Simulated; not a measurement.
# SnS (Pnma): projected density of states

Aim: a projected density of states, for SnS (Pnma), run from a script.

Computed with an electronic-structure code through its Python package. Level of theory: DFT PBE, plane waves, PAW.

**What was measured.**

“Linear dichroism of the optical properties of SnS and SnSe van der Waals crystals”, 2024, arxiv:2409.17412 reports, for a bulk crystal of SnS at 20 K: band gap 1.16 eV (indirect).

How close the calculation comes is told below.

## 1. Starting point

Symmetry: Pnma, No. 62, orthorhombic system. Conventional cell: a = 11.200 Å, b = 3.987 Å, c = 4.334 Å, α = 90.00°, β = 90.00°, γ = 90.00°. Around Sn (site symmetry m) lie 3 S at 2.63 to 2.67 Å. S (site symmetry m) is surrounded by 3 Sn at 2.63 to 2.67 Å.

No structure file is read: the coordinates are typed or built in the script.

## 2. The code

File sns.py:

```python
'''Projected density of states of SnS.'''

import dft as az
import numpy as np

xtal = (
    az.Lattice.of((11.2, 0.0, 0.0), (0.0, 3.987, 0.0), (0.0, 0.0, 4.334))
    .atom('Sn', (0.1194, 0.25, 0.1198))
    .atom('Sn', (0.3806, 0.75, 0.6198))
    .atom('Sn', (0.6194, 0.25, 0.3802))
    .atom('Sn', (0.8806, 0.75, 0.8802))
    .atom('S', (0.8508, 0.25, 0.4793))
    .atom('S', (0.6492, 0.75, 0.9793))
    .atom('S', (0.3508, 0.25, 0.0207))
    .atom('S', (0.1492, 0.75, 0.5207))
)

calc = (
    xtal.calculation()
    .functional(az.Functional.PBE)
    .basis(420)
    .kpoints(2, 5, 5)
    .occupations('Fixed')
    .scf(extra_bands=22)
    .density_of_states(projected=True, energy_step=0.05)
)
planned = calc.session().plan(threads=1)
facts = planned.describe()
print('plan:', facts['n_bands'], 'bands,', len(facts['kpoints_frac']), 'k-points, plane waves', facts['n_pw_range'], 'grid', facts['fft_dense'])
outcome = planned.execute()
summary = outcome.report

dos = outcome.density_of_states()
energy = np.asarray(dos.energies_ev) - dos.fermi_ev
curves = {}
for site in outcome.projected_density_of_states().sites:
    for shell in site.shells:
        weight = sum(np.sum(curve.g_bin_mean_per_ev, axis=0) for curve in shell.curves)
        name = f'{site.species} {shell.label}'
        curves[name] = curves.get(name, 0) + weight

step = energy[1] - energy[0]
windows = [(-8, -4), (-4, 0), (0, 6)]
print('states by shell in windows of E - E_F (eV):', windows)
for name, g in curves.items():
    print(f'{name:8s}', ' '.join(f'{step * g[(energy >= a) & (energy < b)].sum():8.3f}' for a, b in windows))
filled = (energy < 0) & (energy > -8)
for name, g in curves.items():
    if g[filled].sum() * step > 0.5:
        print(f'centre of {name}: {np.average(energy[filled], weights=g[filled]):.2f} eV')
```

## 3. The run

The run is started by

```bash
$ python sns.py
```

The program printed:

```text
plan: 62 bands, 18 k-points, plane waves [3760, 3808] grid [75, 27, 30]
states by shell in windows of E - E_F (eV): [(-8, -4), (-4, 0), (0, 6)]
Sn 5S       4.537    2.047    0.755
Sn 5P       1.684    4.218   14.329
Sn 4D       0.013    0.037    0.010
S 3S        0.622    0.258    0.831
S 3P        4.552   13.732    4.653
centre of Sn 5S: -5.10 eV
centre of Sn 5P: -3.13 eV
centre of S 3S: -5.08 eV
centre of S 3P: -3.11 eV
```

It took 16 s on 1 thread of Arm Neoverse V1, shared host; peak memory 0.52 GiB.

Lines on the test bed's own set-up are left out of the output.

## 4. The run's own record

The report of the run holds:

| item | value |
| --- | --- |
| SCF cycles in all | 6 |
| k-points solved | 18 |
| plane waves | 3783 |
| bands | 62 |
| valence electrons | 80 |
| free energy (eV) | -27708.67020 |
| Fermi level (eV) | 8.233 |
| lowest empty less highest filled level on the mesh, by band count (eV) | 0.989 |

## 5. Density of states

From dos.tsv among the run's results, states per cell in windows of 2 eV from the Fermi level (on a coarse mesh the curve is spiky, and it ends where the bands solved end):

| from | to | states |
| --- | --- | --- |
| -10 | -8 | 0.02 |
| -8 | -6 | 7.10 |
| -6 | -4 | 4.35 |
| -4 | -2 | 12.34 |
| -2 | 0 | 8.18 |
| 0 | 2 | 2.60 |
| 2 | 4 | 11.76 |
| 4 | 6 | 9.46 |
| 6 | 8 | 8.37 |

## 6. What came out

| quantity | value |
| --- | --- |
| free energy | -27708.6702 eV (-3463.5838 eV/atom) |
| gap on the mesh | 0.99 eV |

In words: On the mesh the gap is 0.99 eV; the true edges may lie between its points. A measured gap of SnS is 1.16 eV (indirect; 20 K; “Linear dichroism of the optical properties of SnS and SnSe van der Waals crystals”, 2024, arxiv:2409.17412); the calculated 0.99 eV misses it by -14.7 %. 4 values of this kind are on record (1.09 to 1.28 eV); this one was drawn at random among those near their median. Semilocal functionals underestimate gaps, which is the main cause of such a shortfall; excitons and temperature, left out, lower measured gaps and so can't explain it. Caveats:
- Along an axis with an odd division the mesh misses the point at one half; a gap read on a finite mesh is an upper bound on this functional's gap.
- The crystal has a gap of about 0.99 eV on the mesh; bins of finite width blur the band edges.
- Curves are summed over the cell's atoms. Only shells that the potentials hold have channels, so projections don't add up to the total, least of all where a shell is missing (p of most metals); heights and places of peaks move with the mesh.
- The computed bands are complete only to about 9.0 eV above the Fermi level; beyond that the density of states is undercounted.
- A band centre counts only the states inside the window taken.
